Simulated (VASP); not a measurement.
The system is BPO4.

```xyz
6
Lattice="-2.1660 2.1660 3.3200 2.1660 -2.1660 3.3200 2.1660 2.1660 -3.3200" Properties=species:S:1:pos:R:3 pbc="T T T"
P     0.0000    0.0000    0.0000
O     3.2057    0.5978   -0.8698
O     1.5682    1.0397    4.1898
O    -1.0397    1.5682    2.4502
O     0.5978    1.1263    0.8698
B     0.0000    2.1660    1.6600
```

```yaml
Program: VASP 6.6.1
Task: relaxation of cell and atoms
Functional: RPBE
Dispersion: D3
Potentials_or_basis: VASP PAW PBE potentials, release 64 (P, O, B)
Cutoff: 600 eV
k_mesh: 9 × 9 × 9
Occupations: fermi-dirac, width 0.05 eV
Spin: no spin polarisation
```

At the start: pressure 8.0 GPa; volume 10.38 Å³/atom.

**Question.** Where does the relaxation end?

**Answer.** Over 21 steps the energy falls by 23.5 meV/atom and the volume is 10.69 Å³/atom (+2.9 %); space group I-4 (No. 82, to 0.05 Å).

The path:
```tsv
step	energy change (eV)	largest force (eV/Å)	pressure (GPa)	volume (Å³)
1	0.0000	1.5951	8.01	62.30
2	0.1845	2.6362	-5.16	67.10
3	-0.1296	0.4137	1.90	64.05
4	-0.1297	0.3900	2.00	64.01
5	-0.1203	0.5395	-3.75	65.37
6	-0.1374	0.1311	-0.43	64.55
7	-0.1398	0.0718	-0.18	64.46
8	-0.1407	0.0403	0.04	64.37
9	-0.1407	0.0687	-0.03	64.39
10	-0.1408	0.0212	0.01	64.38
11	-0.1408	0.0050	-0.16	64.39
12	-0.1408	0.0052	-0.21	64.39
13	-0.1409	0.0046	-0.19	64.37
14	-0.1410	0.0059	-0.11	64.29
15	-0.1411	0.0127	0.04	64.15
16	-0.1411	0.0058	0.00	64.14
17	-0.1411	0.0065	0.00	64.14
18	-0.1411	0.0034	-0.03	64.13
19	-0.1411	0.0078	-0.05	64.13
20	-0.1411	0.0070	-0.05	64.13
21	-0.1411	0.0047	-0.03	64.11
```

Final structure:
```
P O B
1.0
    -2.18144    2.18144    3.36815
     2.18144   -2.18144    3.36815
     2.18144    2.18144   -3.36815
P O B
1 4 1
Direct
  0.00000 0.00000 0.00000
  0.01633 0.61461 0.88432
  0.86799 0.98367 0.59828
  0.73029 0.13201 0.11568
  0.38539 0.26971 0.40172
  0.75000 0.25000 0.50000
```

Caveat: the PAW data sets were made with another functional, which shifts forces and pressure a little.

Run time: the RPBE+D3 cell relaxation behind this (6 atoms in its input) needed 28 min on one MPI rank of AMD EPYC 7R43 (Zen 3). Launch command: `mpirun -np 1 vasp_std > vasp.out`. The host was shared, so the time is rough.
